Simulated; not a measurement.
WS2 with carbon replacing W: field gradients at two levels of theory

Cell: a supercell of WS2 (space group P6_3/mmc) built from an entry of the Crystallography Open Database (COD), with the ions relaxed around the defect (PBE).

Space group Pm (No. 6); a = 6.3600, b = 12.5000, c = 8.4135 Å, β = 100.89°.

| site | Wyckoff | site symmetry | x | y | z |
| --- | --- | --- | --- | --- | --- |
| C | 1a | m | 0.9769 | 0.0000 | 0.0726 |
| W2 | 1a | m | 0.3772 | 0.0000 | 0.5602 |
| W3 | 1a | m | 0.6986 | 0.0000 | 0.8798 |
| W4 | 1a | m | 0.5567 | 0.0000 | 0.2161 |
| W5 | 1a | m | 0.8895 | 0.0000 | 0.5627 |
| W6 | 1a | m | 0.2162 | 0.0000 | 0.8994 |
| W7 | 1b | m | 0.7800 | 0.5000 | 0.1163 |
| W8 | 1b | m | 0.1129 | 0.5000 | 0.4497 |
| W9 | 1b | m | 0.4459 | 0.5000 | 0.7829 |
| W10 | 1b | m | 0.2798 | 0.5000 | 0.1164 |
| W11 | 1b | m | 0.6131 | 0.5000 | 0.4499 |
| W12 | 1b | m | 0.9458 | 0.5000 | 0.7827 |
| S13 | 2c | 1 | 0.0578 | 0.3745 | 0.2276 |
| S14 | 2c | 1 | 0.3905 | 0.3744 | 0.5607 |
| S15 | 2c | 1 | 0.7237 | 0.3745 | 0.8941 |
| S16 | 2c | 1 | 0.5579 | 0.3745 | 0.2275 |
| S17 | 2c | 1 | 0.8907 | 0.3743 | 0.5606 |
| S18 | 2c | 1 | 0.2236 | 0.3746 | 0.8941 |
| S19 | 2c | 1 | 0.8201 | 0.8884 | 0.1158 |
| S20 | 2c | 1 | 0.1053 | 0.8757 | 0.4534 |
| S21 | 2c | 1 | 0.4287 | 0.8723 | 0.7798 |
| S22 | 2c | 1 | 0.3127 | 0.8697 | 0.1159 |
| S23 | 2c | 1 | 0.6068 | 0.8774 | 0.4456 |
| S24 | 2c | 1 | 0.9361 | 0.8728 | 0.7805 |

One atom of each set is listed; the run and its k-mesh use a cell of 36 atoms with edges of 6.36, 9.54, 12.50 Å.

First run. Computed with an electronic-structure code: DFT, PBE, plane waves and PAW, scalar-relativistic, 420 eV cutoff, Γ-centred 4×3×2 k-points, Fermi–Dirac smearing 0.01 eV.

```tsv
site	V_zz (10²¹ V/m²)	η
C	1.61	0.36
W2	24.9	0.99
W3	20.9	0.19
W4	-28.5	0.46
W5	-21.6	0.67
W6	-14.04	0.59
W8	-17.55	0.01
W9	-17.25	0.01
W12	-17.32	0.01
S19	10.99	0.95
S20	-7.13	0.11
S22	7.14	0.46
S23	-6.14	0.08
S24	-2.98	0.44
```

Second run. The same atoms and settings, except that the functional is r2SCAN and the cutoff is 500 eV.

(1) Given the first result, estimate the second.

## Answers

(1) 

```tsv
site	V_zz	η	change of V_zz
C	1.73	0.31	+0.12
W2	26.2	0.92	+1.30
W3	21.4	0.22	+0.59
W4	-29.6	0.43	-1.06
W5	-21.8	0.74	-0.20
W6	-13.84	0.59	+0.20
W8	-17.42	0.01	+0.13
W9	-17.12	0.01	+0.13
W12	-17.19	0.01	+0.13
S19	11.25	0.93	+0.26
S20	-8.24	0.18	-1.11
S22	7.33	0.51	+0.19
S23	-6.15	0.13	-0.01
S24	-2.90	0.44	+0.08
```

The largest change of V_zz is on W2, from 24.9 to 26.2. In per cent, |V_zz| changes by -1 to +5 on W, -3 to +16 on S (all sites that start above 2). The table leaves out 10 of the 24 sites, with |V_zz| up to 17.37; their tensors move by 0.12 at most along any direction. The statements above cover all sites.

The run isn't spin-polarised, and a state with spin may lie lower. The defect repeats with the cell of 36 atoms, so it feels its images: sites between two images don't show the values beside a lone defect, and zeros or small values of η there can come from the images' arrangement. S and W carry a gradient in the pure host already, so the values there aren't the defect's effect alone. The relaxation keeps the site symmetry m of the start, so the impurity can move only within its mirror plane; a distortion that would localise the partly filled state isn't explored. The defect cell has no gap above 0.1 eV on its mesh, so the values can hang on the smearing and the k-mesh. Without spin–orbit coupling the gradients at and beside W can be off by some per cent, at some sites by more.

Run times: of two timed runs behind this (inputs of 36 atoms), the shorter needed 86 s of wall time and the longer 13 min, on 4 threads of Arm Neoverse V1 or Intel Xeon 6975P-C (Granite Rapids). Launch command: `dft run input.yaml --threads 4 --pin off --max-ram 8192MiB --backend cpu --events-out ev --progress --plain --runs-dir out`. The machines were shared with other jobs. The program was a development build.
